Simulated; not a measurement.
# EuIn: the effect of starting spin order

EuIn:

```
Eu In
1.0
     3.79456    0.00000    0.00000
     0.00000    3.79456    0.00000
     0.00000    0.00000    4.30074
Eu In
1 1
Direct
  0.00000 0.00000 0.00000
  0.50000 0.50000 0.50000
```

The cell comes from a database or a generator and needn't be the stable form of this composition.

Alike in all runs:

```yaml
Program: an electronic-structure code
Task: single point
Functional: PBE
Potentials_or_basis: built-in PAW
Cutoff: "420 eV (not typed: the program's choice for these potentials)"
k_mesh: 7 × 7 × 6
Occupations: fermi-dirac, width 0.05 eV
```

| starting spin order | spin | starting moments | energy over the lowest run (meV/atom) | pressure (GPa) | final net moment (μB) | final largest site moment (μB) |
| --- | --- | --- | --- | --- | --- | --- |
| spin off | no spin polarisation | - | ? | ? | ? | ? |
| fm | collinear spin, ferromagnetic start | [7.0, 0.0] μB | 0.0 | -0.3 | 7.00 | 6.82 |
| random | collinear spin, random start | [-2.87, 0.0] μB | 0.0 | -0.3 | -7.00 | 6.82 |

**Question.** What does the run with starting spin order spin off give?

**Answer.** Energy over the lowest run 3530.4 meV/atom; pressure -3.5 GPa; final net moment 0.00 μB; final largest site moment 0.00 μB.

Run times: 3 timed runs behind this (PBE single point; inputs of 2 atoms) took 2.9 to 7.2 s of wall time each, on 2 threads of Arm Neoverse V1. Launch command: `dft run input.yaml --threads 2 --pin off --max-ram 5632MiB --backend cpu --events-out ev --progress --plain --runs-dir out`. The hosts were shared, and the program was a development build.
